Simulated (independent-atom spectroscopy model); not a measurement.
Line intensities are computed for a thin foil, without absorption or detector efficiency. Only a fixed set of main lines is modelled (Kα, Kβ; from Sc Lℓ, Lη, Lα, Lβ1-4,6,15, Lγ1-3; from Gd Mα and Mβ, which are rough), and Siegbahn partners within 80 eV are merged at their weighted mean. Lines under 0.5 % are left out. Conditions: 120 keV beam, spectrum up to 10 keV.

**Question.** Every element of the compound shows at least one peak. Which elements are present, and in what ratio?

```
energy (keV)  relative intensity
       0.525                31.5
       1.522               100.0
       1.570                25.8
       6.545                 2.4
       7.411                54.9
       7.580                0.61
       8.313                 4.4
       8.402                22.8
       8.456                0.57
       8.537                 5.9
       8.757                 9.4
       9.780                 4.1
```

In this model the signal per atom, relative to the largest, is 0.315 for the peak at 0.525, 1.00 for the peak at 1.522.

**Answer.** YbO. Assignments: 0.525 O Kα1,2, 1.522 Yb Mα1,2, 1.570 Yb Mβ, 6.545 Yb Lℓ, 7.411 Yb Lα1,2, 7.580 Yb Lη, 8.313 Yb Lβ4, 8.402 Yb Lβ1, 8.456 Yb Lβ6, 8.537 Yb Lβ3, 8.757 Yb Lβ2,15, 9.780 Yb Lγ1. Intensity over signal per atom gives O 31.5/0.315 ≈ 100, Yb 100.0/1.00 ≈ 100, in the ratio 1 : 1.
